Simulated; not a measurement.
**LaSe, vacancy hop by nudged elastic band**

Run with:

```bash
dft run input.yaml --threads 4 --pin off --max-ram 8192MiB --backend cpu --events-out ev --progress --plain --runs-dir out
```

Input:

```yaml
crystal:
  lattice:
    - [0.0, 6.07971, 6.07971]
    - [6.07971, 0.0, 6.07971]
    - [6.07971, 6.07971, 0.0]
  atoms:
    - { symbol: Se, position: [0.24650766, 0.24811718, 0.25350394] }
    - { symbol: La, position: [-0.00352947, 0.0010076, -0.00233599] }
    - { symbol: Se, position: [0.25731647, 0.24831789, 0.74360974] }
    - { symbol: La, position: [-0.00028387, 0.00283966, 0.49942323] }
    - { symbol: Se, position: [0.24871851, 0.74598175, 0.25541333] }
    - { symbol: La, position: [0.00336001, 0.49909838, -0.00080266] }
    - { symbol: Se, position: [0.24362328, 0.75217872, 0.75538877] }
    - { symbol: La, position: [-0.00124956, 0.50105495, 0.49649336] }
    - { symbol: Se, position: [0.74880679, 0.24893104, 0.25036726] }
    - { symbol: La, position: [0.50211426, -0.00512645, -0.00300781] }
    - { symbol: Se, position: [0.75224244, 0.25064124, 0.75057236] }
    - { symbol: La, position: [0.49521214, 0.00147157, 0.4980753] }
    - { symbol: La, position: [0.49587945, 0.50206721, 0.00158883] }
    - { symbol: Se, position: [0.75154872, 0.7473826, 0.75063035] }
    - { symbol: La, position: [0.5035228, 0.50243207, 0.49534775] }
kpoints:
  mp_grid: { grid: [2, 2, 2] }
magnetization:
  spin_polarized: false
scf:
  occupations: { method: gaussian, width: 0.1 }
hamiltonian:
  pseudopotentials: { kind: paw }
  xc: pbe
basis:
  ecutwfc: 420
neb:
  images: 5
  relax_end_points: true
  climbing: true
  f_tol: 0.05
  max_iterations: 40
  order_check: false
  final_atoms:
    - { symbol: Se, position: [-0.24591327, 0.75083368, 0.24618032] }
    - { symbol: La, position: [-0.00352947, 0.0010076, -0.00233599] }
    - { symbol: Se, position: [0.25731647, 0.24831789, 0.74360974] }
    - { symbol: La, position: [-0.00028387, 0.00283966, 0.49942323] }
    - { symbol: Se, position: [0.24871851, 0.74598175, 0.25541333] }
    - { symbol: La, position: [0.00336001, 0.49909838, -0.00080266] }
    - { symbol: Se, position: [0.24362328, 0.75217872, 0.75538877] }
    - { symbol: La, position: [-0.00124956, 0.50105495, 0.49649336] }
    - { symbol: Se, position: [0.74880679, 0.24893104, 0.25036726] }
    - { symbol: La, position: [0.50211426, -0.00512645, -0.00300781] }
    - { symbol: Se, position: [0.75224244, 0.25064124, 0.75057236] }
    - { symbol: La, position: [0.49521214, 0.00147157, 0.4980753] }
    - { symbol: La, position: [0.49587945, 0.50206721, 0.00158883] }
    - { symbol: Se, position: [0.75154872, 0.7473826, 0.75063035] }
    - { symbol: La, position: [0.5035228, 0.50243207, 0.49534775] }
```

Origin of the cell: a database entry, scaled a little.

The cell is 2×2×2 cells of LaSe with one Se taken out; atom 1 (Se) hops into the empty site, 4.28 Å away before the end points are relaxed. All atoms were shaken by about 0.02 Å first.

Output (shortened):

```
SCF iter   1: F=—  HF=-88311.548531 eV  Δρ=1.93e-3  dr2=3.66e-2
SCF iter   2: F=—  HF=-88311.534394 eV  Δρ=1.11e-3  dr2=1.57e-2  defer=58
SCF iter   3: F=—  HF=-88311.533315 eV  Δρ=3.21e-4  dr2=1.54e-3  defer=58
[… 2 lines left out …]
SCF iter   6: F=—  HF=-88311.533432 eV  Δρ=2.28e-5  dr2=6.02e-6  defer=68
SCF iter   7: F=—  HF=-88311.533432 eV  Δρ=8.45e-6  dr2=8.36e-7  defer=70
SCF iter   8: F=-88311.533432 eV  HF=-88311.533432 eV  Δρ=2.91e-6  dr2=6.48e-8
NEB iter   1: max|band force component| = 1.035e1 eV/Å  barrier→ = 8.9362 eV  barrier← = 8.9362 eV  Δτ_max = 0.2000 Å  (65 SCF iters)
NEB iter   2: max|band force component| = 4.883e0 eV/Å  barrier→ = 4.7615 eV  barrier← = 4.7615 eV  Δτ_max = 0.1705 Å  (51 SCF iters)
NEB iter   3: max|band force component| = 1.844e0 eV/Å  barrier→ = 3.1895 eV  barrier← = 3.1894 eV  Δτ_max = 0.1043 Å  (47 SCF iters)
NEB iter   4: max|band force component| = 4.363e-1 eV/Å  barrier→ = 2.8240 eV  barrier← = 2.8239 eV  CI = image 3  Δτ_max = 0.0383 Å  (45 SCF iters)
NEB iter   5: max|band force component| = 4.640e-2 eV/Å  barrier→ = 2.7886 eV  barrier← = 2.7886 eV  CI = image 3  Δτ_max = 0.0114 Å  (41 SCF iters)
NEB iter   6: max|band force component| = 5.766e-2 eV/Å  barrier→ = 2.7864 eV  barrier← = 2.7863 eV  CI = image 3  Δτ_max = 0.0098 Å  (7 SCF iters)
NEB iter   7: max|band force component| = 2.043e-2 eV/Å  barrier→ = 2.7859 eV  barrier← = 2.7859 eV  CI = image 3  Δτ_max = 0.0000 Å  (34 SCF iters)
--- NEB band (7 images, 7 band iterations, 290 SCF iterations, 41 more in tests of the images' electronic states and relaxations of end points) ---
  forward barrier  = 2.785925 eV
  backward barrier = 2.785876 eV
  lagrangian_above_aufbau_ev (what the smearing adds, to first order; not taken off the barriers): saddle image -0.035222 eV, end points -0.065898 and -0.065527 eV
  climbing image's point = of an order that was not read
  energies are F+E_penalty+E_count in eV, relative to image 0
  image     s (Å)  Δ vs image 0  max|band force component| (eV/Å)
      0    0.0000      0.000000                                 —
      1    0.7900      0.651716                          7.898e-3
      2    1.5798      2.043650                          2.043e-2
  *   3    2.3693      2.785925                          1.417e-2
      4    3.1577      2.045571                          1.980e-2
      5    3.9463      0.655784                          7.872e-3
      6    4.7351      0.000049                                 —
```

The converged band:

| image | path over all atoms (Å) | ΔF (eV) | Se x | y | z (Å) |
| --- | --- | --- | --- | --- | --- |
| 0 | 0.00 | 0.000 | 3.04 | 3.03 | 3.04 |
| 1 | 0.79 | 0.652 | 3.47 | 2.60 | 3.03 |
| 2 | 1.58 | 2.044 | 3.99 | 2.08 | 3.03 |
| 3 | 2.37 | 2.786 | 4.56 | 1.52 | 3.02 |
| 4 | 3.16 | 2.046 | 5.12 | 0.95 | 3.03 |
| 5 | 3.95 | 0.656 | 5.64 | 0.43 | 3.04 |
| 6 | 4.74 | 0.000 | 6.07 | 0.00 | 3.04 |

Relaxed start, forces in eV/Å:

```xyz
15
Lattice="0.000 6.080 6.080 6.080 0.000 6.080 6.080 6.080 0.000" Properties=species:S:1:pos:R:3:forces:R:3 pbc="T T T" image=0
Se    3.036    3.035    3.036    0.000    0.002   -0.001
La   -0.003   -0.005    0.014   -0.001   -0.001   -0.001
Se    6.077    6.075    3.035   -0.007   -0.001    0.001
La    3.034    3.035   -0.005    0.004    0.000    0.004
Se    6.074    3.034    6.075    0.000    0.004    0.002
La    3.017   -0.006    3.036    0.002    0.002    0.001
Se    9.116    6.075    6.076    0.003    0.002    0.001
La    6.076    3.055    3.036    0.003   -0.003    0.000
Se    3.037    6.075    6.077   -0.003   -0.001   -0.005
La   -0.004    3.015    3.036    0.001    0.004   -0.004
Se    6.074    9.115    6.075    0.002   -0.001    0.003
La    3.055    6.076    3.036    0.000   -0.005    0.000
La    3.034    3.036    6.077    0.004   -0.003   -0.005
Se    9.117    9.115    9.116   -0.006    0.000    0.000
La    6.077    6.075    6.056   -0.004   -0.002    0.004
```

Highest image (3), forces in eV/Å:

```xyz
15
Lattice="0.000 6.080 6.080 6.080 0.000 6.080 6.080 6.080 0.000" Properties=species:S:1:pos:R:3:forces:R:3 pbc="T T T" image=3
Se    4.555    1.515    3.023    0.000    0.000   -0.003
La   -0.088    0.078   -0.112   -0.002    0.002   -0.005
Se    5.886    6.265    3.041    0.000    0.000    0.000
La    3.118    2.952    0.115    0.003   -0.003    0.006
Se    6.152    3.112    6.090   -0.002   -0.002   -0.002
La    2.660   -0.380    3.039    0.014    0.014    0.000
Se    9.038    5.998    6.090    0.002    0.002   -0.002
La    6.450    3.410    3.039   -0.014   -0.014    0.000
Se    2.957    5.996    6.064    0.002    0.002    0.002
La    0.033    3.073    3.037    0.000    0.000    0.000
Se    6.153    9.193    6.064   -0.002   -0.002    0.002
La    2.997    6.037    3.037    0.000    0.000    0.000
La    3.118    2.952    5.967    0.002   -0.002   -0.005
Se    9.304    8.925    9.120    0.000    0.000    0.000
La    5.991    6.158    6.195   -0.003    0.003    0.006
```

Relaxed end, forces in eV/Å:

```xyz
15
Lattice="0.000 6.080 6.080 6.080 0.000 6.080 6.080 6.080 0.000" Properties=species:S:1:pos:R:3:forces:R:3 pbc="T T T" image=6
Se    6.073   -0.004    3.039   -0.001   -0.002    0.002
La   -0.007   -0.004    0.001    0.003   -0.004   -0.004
Se    6.073    6.074    3.039   -0.002    0.003    0.001
La    3.034    3.037   -0.018    0.002   -0.008    0.000
Se    6.074    3.035    6.079    0.001    0.001   -0.002
La    3.032   -0.024    3.040    0.007    0.001    0.000
Se    9.112    6.075    6.080    0.006    0.004   -0.001
La    6.096    3.035    3.040   -0.005   -0.002    0.000
Se    3.033    6.076    6.080    0.000   -0.001   -0.002
La   -0.020    3.034    3.039   -0.009    0.004    0.004
Se    6.074    9.114    6.079    0.000    0.004    0.002
La    3.033    6.094    3.039    0.004   -0.002    0.003
La    3.035    3.036    6.101   -0.003   -0.001   -0.004
Se    9.118    9.114    9.122   -0.005    0.003   -0.004
La    6.073    6.074    6.078    0.001    0.000    0.004
```

Barrier of this path: 2.79 eV forwards, 2.79 eV backwards, after 7 band iterations.

Caveats: no spin-orbit coupling, though heavy elements are present; the k mesh is coarse if the cell is a metal; a small cell with a neutral vacancy and no spin, whose shape can make like sites unlike; the cell is held at a rescaled volume, and strain moves barriers; the hop was drawn among near neighbours and need not be the easiest path; few images and a loose tolerance, and neither the top nor the ends were tested for their order.

The run took 5 min on 4 threads of Intel(R) Xeon(R) Platinum 8375C CPU @ 2.90GHz (Ice Lake), on a shared host, peak memory 3.1 GiB, from the program's own first density.
